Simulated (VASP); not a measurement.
# Assorted systems: deformation potentials

PBE, strained cells, VASP 6.6.1. Relative volume step: 0.01. Cutoff, mesh and other numerical settings are chosen for each system.

| System | Space group | Gap against ln V (eV) | Direct gap at Γ against ln V (eV) | Gap under pressure, all axes scaled alike (meV/GPa) | Gap on the mesh run (eV) |
|---|---|---|---|---|---|
| SnS₂ | P-3m1 | 0.90 | -2.37 | -28.9 | 1.536 |
| HfS₂ | P-3m1 | 4.36 | 0.54 | -131.9 | 1.246 |
| KCl | Pm-3m | -4.19 | -4.35 | 223.9 | 4.812 |
| AgCl | Cmcm | -0.29 | -0.10 | 6.7 | 0.458 |
| InSe | R3m | -2.68 | -5.77 | 138.1 | 0.505 |
| RbBr | Pm-3m | -3.11 | -3.18 | 221.9 | 3.917 |
| MoTe₂ | P6_3/mmc | 1.85 | -4.52 | -53.7 | 0.961 |

Limits: Not each row is the stable structure of its compound or element.

## Input for RbBr (Pm-3m)

INCAR.step1:
```
PREC = Accurate
ENCUT = 330
EDIFF = 1E-7
ISMEAR = 0
SIGMA = 0.05
ALGO = Normal
LREAL = F
LASPH = T
NELM = 100
LWAVE = F
LCHARG = F
IBRION = 2
NSW = 30
ISIF = 3
EDIFFG = -0.005
KPAR = 4
```

INCAR.step2:
```
PREC = Accurate
ENCUT = 360
EDIFF = 1E-6
ISMEAR = 0
SIGMA = 0.05
ALGO = Normal
LREAL = F
LASPH = T
NELM = 100
LWAVE = F
LCHARG = F
KPAR = 4
```

KPOINTS.step1:
```
k-points
0
Gamma
  6 6 6
```

KPOINTS.step2:
```
Automatic mesh
0
Gamma
  8 8 8
  0 0 0
```

POSCAR.step1:
```
RbBr
1.0
    4.1260773000      0.0000000000      0.0000000000
    0.0000000000      4.1260773000      0.0000000000
    0.0000000000      0.0000000000      4.1260773000
Rb Br
1 1
Direct
    0.0000000000      0.0000000000      0.0000000000
    0.5000000000      0.5000000000      0.5000000000
```

POSCAR.step2:
```
RbBr
1.0
    4.1960495273      0.0000000000      0.0000000000
    0.0000000000      4.1960495273      0.0000000000
    0.0000000000      0.0000000000      4.1960495273
Rb Br
1 1
Direct
    0.0000000000      0.0000000000      0.0000000000
    0.5000000000      0.5000000000      0.5000000000
```

POSCAR.step3:
```
RbBr
1.0
    4.2099899936      0.0000000000      0.0000000000
    0.0000000000      4.2099899936      0.0000000000
    0.0000000000      0.0000000000      4.2099899936
Rb Br
1 1
Direct
    0.0000000000      0.0000000000      0.0000000000
    0.5000000000      0.5000000000      0.5000000000
```

POSCAR.step4:
```
RbBr
1.0
    4.1820158121      0.0000000000      0.0000000000
    0.0000000000      4.1820158121      0.0000000000
    0.0000000000      0.0000000000      4.1820158121
Rb Br
1 1
Direct
    0.0000000000      0.0000000000      0.0000000000
    0.5000000000      0.5000000000      0.5000000000
```

Commands (each step's output is kept before the next begins):
```
cat potpaw_PBE.64/Rb_sv/POTCAR potpaw_PBE.64/Br/POTCAR > POTCAR
cp INCAR.step1 INCAR
cp KPOINTS.step1 KPOINTS
cp POSCAR.step1 POSCAR
mpirun -np 4 vasp_std > vasp.out
rm WAVECAR CHG
cp INCAR.step2 INCAR
cp KPOINTS.step2 KPOINTS
cp POSCAR.step2 POSCAR
mpirun -np 4 vasp_std > vasp.out
rm WAVECAR CHG
cp POSCAR.step3 POSCAR
mpirun -np 4 vasp_std > vasp.out
rm WAVECAR CHG
cp POSCAR.step4 POSCAR
mpirun -np 4 vasp_std > vasp.out
```

Run times: 7 timed runs behind this (inputs of 2 to 6 atoms) needed 22 s to 30 min of wall time each (median 3.3 min), on 4 to 8 MPI ranks of various AMD EPYC and Intel Xeon processors. The hosts were shared with other jobs.
